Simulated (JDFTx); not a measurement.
# TePd (P6_3/mmc) in JDFTx: reference runs

Aim: a first look at TePd with PBEsol, on the cell as given and on a disturbed one.

All numbers are computed with JDFTx 1.7.0 (patched build); they aren't measurements. Logs are shortened: lines on timing, memory, paths and dates and some standing lists are left out, and cuts for length are marked. The log counts tension as positive stress, the text compression.

## 1. Starting point

Symmetry: P6_3/mmc, No. 194, hexagonal system. Conventional cell: a = 4.152 Å, b = 4.152 Å, c = 5.672 Å, α = 90.00°, β = 90.00°, γ = 120.00°. Around Te (site symmetry -6m2) lie 6 Pd at 2.79 Å. Pd (site symmetry -3m) is surrounded by 6 Te at 2.79 Å and 2 Pd at 2.84 Å.

## 2. Single point, PBEsol

TePd.in reads:

```
lattice \
    7.8463318421    -3.9231659210     0.0000000000 \
    0.0000000000     6.7951227018     0.0000000000 \
    0.0000000000     0.0000000000    10.7183376063
coords-type Lattice
ion Te     0.6666666667     0.3333333333     0.7500000000 1
ion Te     0.3333333333     0.6666666667     0.2500000000 1
ion Pd     0.0000000000     0.0000000000     0.5000000000 1
ion Pd     0.0000000000     0.0000000000     0.0000000000 1

ion-species pseudo/Te.upf
ion-species pseudo/Pd.upf
elec-cutoff 41 328
elec-ex-corr gga-PBEsol
kpoint-folding 7 7 5
elec-smearing Fermi 0.0018374661
elec-n-bands 44
electronic-SCF nIterations 100 energyDiffThreshold 1e-09
electronic-minimize nIterations 30 energyDiffThreshold 1e-7
converge-empty-states yes
forces-output-coords Cartesian

dump-name run.$VAR
dump End Ecomponents EigStats BandEigs Kpoints Forces Stress
```

Potentials or basis: PseudoDojo-SR-PBEsol-0.4.1-standard with smoothed tails.

Run with:

```bash
$ jdftx -c 1 -i TePd.in -o TePd.out
```

What it wrote:

```text
*************** JDFTx 1.7.0 (patched build) ***************

Input parsed successfully to the following command list (including defaults):
[... the input with its defaults ...]

---------- Setting up symmetries ----------

Found 24 point-group symmetries of the bravais lattice
Found 24 space-group symmetries with basis
Applied RMS atom displacement 3.20325e-10 bohrs to make symmetries exact.

---------- Initializing the Grid ----------
R =
[      7.84633     -3.92317            0  ]
[            0      6.79512            0  ]
[            0            0      10.7183  ]
unit cell volume = 571.467
G =
[    0.80078   0.462331         -0  ]
[          0   0.924661          0  ]
[          0         -0   0.586209  ]
Minimum fftbox size, Smin = [  64  64  88  ]
Chosen fftbox size, S = [  64  64  90  ]

---------- Initializing tighter grid for wavefunction operations ----------
R =
[      7.84633     -3.92317            0  ]
[            0      6.79512            0  ]
[            0            0      10.7183  ]
unit cell volume = 571.467
G =
[    0.80078   0.462331         -0  ]
[          0   0.924661          0  ]
[          0         -0   0.586209  ]
Minimum fftbox size, Smin = [  48  48  64  ]
Chosen fftbox size, S = [  48  48  64  ]

---------- Exchange Correlation functional ----------
Initalized PBEsol GGA exchange.
Initalized PBEsol GGA correlation.

---------- Setting up pseudopotentials ----------
Width of ionic core gaussian charges (only for fluid interactions / plotting) set to 0

Reading pseudopotential file 'pseudo/Te.upf':
  'Te' pseudopotential, 'PBESOL' functional
  Generated using ONCVPSP code by D. R. Hamann
  16 valence electrons, 3 orbitals, 6 projectors, 1001 radial grid points, with lMax = 2
    4D    l: 2   occupation: 10.0   eigenvalue: -1.528329
    5S    l: 0   occupation:  2.0   eigenvalue: -0.556831
    5P    l: 1   occupation:  4.0   eigenvalue: -0.219319
  Core radius for overlap checks: 2.04 bohrs.

Reading pseudopotential file 'pseudo/Pd.upf':
  'Pd' pseudopotential, 'PBESOL' functional
  Generated using ONCVPSP code by D. R. Hamann
  18 valence electrons, 3 orbitals, 6 projectors, 1001 radial grid points, with lMax = 2
    4S    l: 0   occupation:  2.0   eigenvalue: -3.132811
    4P    l: 1   occupation:  6.0   eigenvalue: -1.879401
    4D    l: 2   occupation: 10.0   eigenvalue: -0.148856
  Core radius for overlap checks: 1.48 bohrs.

Initialized 2 species with 4 total atoms.

Folded 1 k-points by 7x7x5 to 245 k-points.

---------- Setting up k-points, bands, fillings ----------
Reduced to 24 k-points under symmetry.
Computing the number of bands and number of electrons
Calculating initial fillings.
nElectrons:  68.000000   nBands: 44   nStates: 24

----- Setting up reduced wavefunction bases (one per k-point) -----
average nbasis = 7166.518 , ideal nbasis = 7165.742

---------- Setting up ewald sum ----------
Optimum gaussian width for ewald sums = 2.627628 bohr.
Real space sum over 1089 unit cells with max indices [  5  5  4  ]
Reciprocal space sum over 2873 terms with max indices [  6  6  8  ]

---------- Allocating electronic variables ----------
Initializing wave functions:  linear combination of atomic orbitals
Note: number of bands (44) exceeds available atomic orbitals (36)
Te pseudo-atom occupations:   s ( 2 )  p ( 4 )  d ( 10 )
Pd pseudo-atom occupations:   s ( 2 )  p ( 6 )  d ( 10 )
	FillingsUpdate:  mu: +0.568965619  nElectrons: 68.000000
LCAOMinimize: Iter:   0  F: -443.0466394120694531  |grad|_K:  6.105e-03  alpha:  1.000e+00
	FillingsUpdate:  mu: +0.608274170  nElectrons: 68.000000
LCAOMinimize: Iter:   1  F: -443.2473719644021344  |grad|_K:  2.255e-03  alpha:  4.618e-01  linmin:  2.120e-01  cgtest: -1.274e+00
LCAOMinimize: 	Bad step direction: g.d > 0.
[... 17 lines of inner loops ...]
LCAOMinimize: Iter:   7  F: -443.2966876865766039  |grad|_K:  7.542e-08  alpha:  9.342e-01  linmin: -4.353e-05  cgtest: -8.895e-04
	FillingsUpdate:  mu: +0.571999329  nElectrons: 68.000000
LCAOMinimize: Iter:   8  F: -443.2966876866252619  |grad|_K:  1.938e-08  alpha:  3.613e-01  linmin:  8.192e-04  cgtest: -6.194e-03
LCAOMinimize: Converged (|Delta F|<1.000000e-06 for 2 iters).

-------- Electronic minimization -----------
Will mix electronic density at each iteration.
	FillingsUpdate:  mu: +0.571999329  nElectrons: 68.000000
	FillingsUpdate:  mu: +0.559471444  nElectrons: 68.000000
SCF: Cycle:  0   F: -443.456826936622122   dF: -1.601e-01   |Residual|: 9.666e-02   |deigs|: 1.113e-01
	FillingsUpdate:  mu: +0.558521505  nElectrons: 68.000000
SCF: Cycle:  1   F: -443.467696864066170   dF: -1.087e-02   |Residual|: 5.625e-02   |deigs|: 1.354e-02
	FillingsUpdate:  mu: +0.554236334  nElectrons: 68.000000
SCF: Cycle:  2   F: -443.468466609529401   dF: -7.697e-04   |Residual|: 2.599e-02   |deigs|: 6.941e-03
	FillingsUpdate:  mu: +0.553798937  nElectrons: 68.000000
SCF: Cycle:  3   F: -443.469221530343759   dF: -7.549e-04   |Residual|: 5.544e-03   |deigs|: 3.623e-03
	FillingsUpdate:  mu: +0.554155914  nElectrons: 68.000000
SCF: Cycle:  4   F: -443.469231715888782   dF: -1.019e-05   |Residual|: 1.348e-03   |deigs|: 8.512e-04
	FillingsUpdate:  mu: +0.554062430  nElectrons: 68.000000
SCF: Cycle:  5   F: -443.469233296294988   dF: -1.580e-06   |Residual|: 5.328e-04   |deigs|: 1.450e-04
	FillingsUpdate:  mu: +0.554073672  nElectrons: 68.000000
SCF: Cycle:  6   F: -443.469233414604275   dF: -1.183e-07   |Residual|: 2.842e-04   |deigs|: 1.248e-05
	FillingsUpdate:  mu: +0.554101325  nElectrons: 68.000000
SCF: Cycle:  7   F: -443.469233497867435   dF: -8.326e-08   |Residual|: 6.207e-05   |deigs|: 3.840e-05
	FillingsUpdate:  mu: +0.554102880  nElectrons: 68.000000
SCF: Cycle:  8   F: -443.469233504395731   dF: -6.528e-09   |Residual|: 5.490e-05   |deigs|: 7.953e-06
	FillingsUpdate:  mu: +0.554098565  nElectrons: 68.000000
SCF: Cycle:  9   F: -443.469233510055744   dF: -5.660e-09   |Residual|: 9.915e-06   |deigs|: 8.778e-06
	FillingsUpdate:  mu: +0.554097668  nElectrons: 68.000000
SCF: Cycle: 10   F: -443.469233510543290   dF: -4.875e-10   |Residual|: 1.376e-05   |deigs|: 3.939e-06
	FillingsUpdate:  mu: +0.554098400  nElectrons: 68.000000
SCF: Cycle: 11   F: -443.469233510934828   dF: -3.915e-10   |Residual|: 2.530e-06   |deigs|: 3.324e-06
SCF: Converged (|Delta E|<1.000000e-09 for 2 iters).

Setting wave functions to eigenvectors of Hamiltonian
Converging empty states (this may take a while): |deigs|: 4.432e-05

# Stress tensor in Cartesian coordinates [Eh/a0^3]:
[  6.89016e-07            0            0  ]
[            0  6.89016e-07            0  ]
[            0            0  3.31949e-05  ]

# Ionic positions in lattice coordinates:
ion Te   0.666666666666667   0.333333333333333   0.750000000000000 1
ion Te   0.333333333333333   0.666666666666667   0.250000000000000 1
ion Pd   0.000000000000000   0.000000000000000   0.500000000000000 1
ion Pd   0.000000000000000   0.000000000000000   0.000000000000000 1

# Forces in Cartesian coordinates:
force Te   0.000000000000000  -0.000000000000000   0.000000000000000 1
force Te  -0.000000000000000   0.000000000000000   0.000000000000000 1
force Pd  -0.000000000000000  -0.000000000000000   0.000000000000000 1
force Pd  -0.000000000000000  -0.000000000000000  -0.000000000000000 1

# Energy components:
   Eewald =     -310.5731596878878236
       EH =      113.9397751329995572
     Eloc =     -340.6307218816111799
      Enl =      -57.2574896017563404
      Exc =      -89.8568041253877254
 Exc_core =       35.6667993446181057
       KE =      205.2430095642173171
-------------------------------------
     Etot =     -443.4685912548080751
       TS =        0.0006422561267549
-------------------------------------
        F =     -443.4692335109348278

IonicMinimize: Iter:   0  F: -443.469233510934828  |grad|_K:  3.703e-36
IonicMinimize: Converged (|grad|_K<1.000000e-04).

#--- Lowdin population analysis ---
# oxidation-state Te -0.415 -0.415
# oxidation-state Pd +0.664 +0.664

Dumping 'run.eigStats' ...
	eMin: -2.555874 at state 0 ( [ +0.000000 +0.000000 +0.000000 ] spin 0 )
	HOMO: +0.551046 at state 4 ( [ +0.000000 +0.142857 +0.200000 ] spin 0 )
	mu  : +0.554099
	LUMO: +0.556997 at state 16 ( [ +0.142857 +0.285714 +0.200000 ] spin 0 )
	eMax: +0.965174 at state 18 ( [ +0.142857 +0.428571 +0.000000 ] spin 0 )
	HOMO-LUMO gap: +0.005950
	Optical gap  : +0.010000 at state 13 ( [ +0.142857 +0.142857 +0.200000 ] spin 0 )
Done!
[note: the HOMO, LUMO and gaps printed at the end count levels as full or empty at half filling, so they show a gap where a level is partly filled]
[note: the Lowdin charges miss the electrons that lie outside the files' atomic orbitals]
```

It took 4.3 min on 1 thread of AMD EPYC 7R43 (Zen 3), shared host; peak memory 0.39 GiB.

Results:

- Free energy: -12067.4126 eV
- Pressure: -0.3 GPa
- Band gap on the k mesh: none (metal or under the smearing width)

Stress tensor (GPa, compression positive):
```
-0.02  0.00  0.00
 0.00 -0.02  0.00
 0.00  0.00 -0.98
```

Levels at points of the mesh, in eV from the Fermi level:
```csv
k point,band 31,band 32,band 33,band 34,band 35,band 36,band 37,band 38
"(0.00, 0.00, 0.00)",-1.14,-1.14,-0.31,0.45,1.74,1.74,2.25,3.24
```

Caveat: this set's palladium file may shift the pressure by some GPa.

## 3. Single point, PBEsol (atoms moved at random, drawn with an rms of 0.05 Å)

TePd.in reads:

```
lattice \
    7.8463318421    -3.9231659210     0.0000000000 \
    0.0000000000     6.7951227018     0.0000000000 \
    0.0000000000     0.0000000000    10.7183376063
coords-type Lattice
ion Te     0.6694350000     0.3372750000     0.7489340000 1
ion Te     0.3354670000     0.6674640000     0.2435080000 1
ion Pd     0.0152850000     0.0117230000     0.5087570000 1
ion Pd    -0.0135870000     0.0046490000     0.0005150000 1

ion-species pseudo/Te.upf
ion-species pseudo/Pd.upf
elec-cutoff 41 328
elec-ex-corr gga-PBEsol
kpoint-folding 7 7 5
elec-smearing Fermi 0.0018374661
elec-n-bands 44
electronic-SCF nIterations 100 energyDiffThreshold 1e-09
electronic-minimize nIterations 30 energyDiffThreshold 1e-7
converge-empty-states yes
forces-output-coords Cartesian

dump-name run.$VAR
dump End Ecomponents EigStats BandEigs Kpoints Forces Stress ElecDensity Dtot KEdensity
```

Potentials or basis: PseudoDojo-SR-PBEsol-0.4.1-standard with smoothed tails.

Run with:

```bash
$ jdftx -c 1 -i TePd.in -o TePd.out
```

It took 28 min on 1 thread of Intel Xeon Platinum 8259CL at 2.50GHz (Skylake/Cascade Lake), shared host; peak memory 1.6 GiB.

The run converged. Its results:

```
Free energy            : -12067.3865 eV
Pressure               : -0.1 GPa
Largest force          : 0.437 eV/Å
Band gap on the k mesh : none (metal or under the smearing width)
```

Forces in eV/Å, atoms in the order of the input:
```
Te  -0.038  0.081  0.034
Te  -0.130  0.079  0.251
Pd  -0.061 -0.108 -0.420
Pd   0.228 -0.052  0.136
```

Stress tensor (GPa, compression positive):
```
 0.34  0.19  0.01
 0.19  0.17 -0.01
 0.01 -0.01 -0.80
```

Levels at points of the mesh, in eV from the Fermi level:
```
           k point  band 32  band 33  band 34  band 35  band 36  band 37
(0.00, 0.00, 0.00)    -1.09    -0.31     0.44     1.72     1.76     2.28
```

Caveat: this set's palladium file may shift the pressure by some GPa.
